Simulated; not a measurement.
**How much do the gradients of Rb3Li2GaMo4O16 depend on the method?**

Cell: a refined structure from the COD, ions relaxed with PBE at fixed cell.

```cif
data_Rb3Li2GaMo4O16
_symmetry_space_group_name_H-M 'I-42d'
_symmetry_Int_Tables_number 122
_cell_length_a 11.8635
_cell_length_b 11.8635
_cell_length_c 11.8932
_cell_angle_alpha 90.000
_cell_angle_beta 90.000
_cell_angle_gamma 90.000
loop_
_atom_site_label
_atom_site_type_symbol
_atom_site_symmetry_multiplicity
_atom_site_Wyckoff_symbol
_atom_site_fract_x
_atom_site_fract_y
_atom_site_fract_z
Rb1 Rb 4 a 0.0000 0.0000 0.0000
Rb3 Rb 8 d 0.3631 0.2500 0.1250
Li Li 8 d 0.8755 0.2500 0.1250
Ga Ga 4 b 0.0000 0.0000 0.5000
Mo Mo 16 e 0.1051 0.1427 0.2693
O21 O 16 e 0.1021 0.0750 0.4107
O29 O 16 e 0.9701 0.1472 0.2078
O37 O 16 e 0.1918 0.0621 0.1834
O45 O 16 e 0.1647 0.2784 0.2766
```

One atom of each set is listed; the run and its k-mesh use a cell of 52 atoms with edges of 10.28, 10.28, 10.28 Å.

First run. Method: Kohn–Sham DFT, PBE, plane waves and PAW, scalar-relativistic, 420 eV cutoff, Γ-centred 3×3×3 k-points, Fermi–Dirac smearing 0.02 eV.

```
site  V_zz (10²¹ V/m²)     η
 Rb1             -1.81  0.00
 Rb3             -2.30  0.56
  Ga             -1.22  0.00
  Mo              1.86  0.85
 O21              7.15  0.26
 O29             -2.51  0.73
 O37             -1.78  0.78
 O45             -1.95  0.82
```

Second run. The same atoms and settings, except that the functional is r2SCAN and the cutoff is 500 eV.

Q: What does the second run give?

A: 

```csv
site,V_zz,η,change of V_zz
Rb1,-2.01,0.00,-0.20
Rb3,-2.53,0.53,-0.23
Ga,-1.21,0.00,+0.01
Mo,2.17,0.59,+0.31
O21,7.05,0.28,-0.10
O29,-2.63,0.70,-0.12
O37,-1.98,0.73,-0.20
O45,-2.09,0.81,-0.14
```

The largest change of V_zz is on Mo, from 1.86 to 2.17. In per cent, |V_zz| changes by +10 to +11 on Rb, -1 on Ga, +17 on Mo, -1 to +11 on O (all sites that start above 0.5). Where |V_zz| stays above 0.1, η moves most on Mo, from 0.85 to 0.59. Sites with |V_zz| of 0.02 or less aren't listed.

Without spin–orbit coupling (the program notes it for Mo and Rb) the gradients can shift by some per cent, and by up to a factor of two, as the program warns.
For the second run: The largest force is 0.5 eV/Å, so the atoms aren't at the calculated equilibrium and relaxing them would move these values.

Timing: of two timed runs behind this (inputs of 52 atoms), the shorter took 2.1 min of wall time and the longer 3.5 min, on 4 threads of Intel Xeon Platinum 8259CL (Skylake/Cascade Lake). Launch command: `dft run input.yaml --threads 4 --pin off --max-ram 8192MiB --backend cpu --events-out ev --progress --plain --runs-dir out`. The hosts were shared, so the times are rough. The program was a development build.
